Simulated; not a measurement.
## Equilibrium volume of MgAu by functional

Space group Pm-3m (No. 221). a = 3.259 Å, b = 3.259 Å, c = 3.259 Å, α = 90.00°, β = 90.00°, γ = 90.00°
```tsv
atom	site	symmetry	x	y	z
Mg	1b	m-3m	0.5000	0.5000	0.5000
Au	1a	m-3m	0.0000	0.0000	0.0000
```

The runs use the primitive cell with vectors (3.259, 0.000, 0.000), (0.000, 3.259, 0.000), (0.000, 0.000, 3.259) Å, to which the k mesh refers.

The cell is COD entry 9008804, as deposited and not checked against the literature; nothing was relaxed.

Spin–orbit coupling is left out, though it moves levels of the heavy atoms by tenths of an eV or more.

All-electron LAPW, scalar-relativistic.

The runs use a Γ-centred 13×13×13 k mesh, Fermi–Dirac smearing of 0.05 eV, basis error target 0.25 meV/atom, no spin polarisation.

With PBE, a Birch–Murnaghan fit over five volumes gives V0 = 18.04 Å³/atom, B0 = 81.8 GPa and B0′ = 4.75. At the listed cell (17.31 Å³/atom) the functionals give these pressures:

| functional | P (GPa) |
| --- | --- |
| PBE | 3.76 |
| LDA | -3.49 |
| PBEsol | -0.16 |
| r²SCAN | 0.93 |

Taking the stiffness at this cell, B = B0 + B0′P = 99.7 GPa, to hold for all functionals, estimate each one's zero-pressure volume for this shape.

Murnaghan's form from the cell, V0 = V (1 − B0′P/B)^(−1/B0′), gives LDA 16.76, PBEsol 17.28, r²SCAN 17.47 Å³/atom, against 18.04 for PBE; in length, LDA -2.4 %, PBEsol -1.4 %, r²SCAN -1.1 % from PBE. Each functional's own stiffness differs, by 20 to 30 % at times, and the shifts of volume are uncertain by as much.

A second PBEsol run at V/V(cell) = 0.96 gives 3.96 GPa. Use both PBEsol points to improve its estimate.

The mean modulus over that step is −ΔP/Δln V = 101 GPa. A Murnaghan curve with the same B0′ through both points has B0 = 92 GPa and V0 = 17.28 Å³/atom, which confirms the first estimate of 17.28.

Time and hardware: 9 timed runs behind this (inputs of 2 atoms) needed 30 to 53 s of wall time each (median 37 s), on one thread (processor not recorded). Launch command of the longest: `dft run input.yaml --threads 1 --pin off --max-ram 2048MiB --backend cpu --events-out ev --progress --plain --runs-dir out`. The program was a development build.
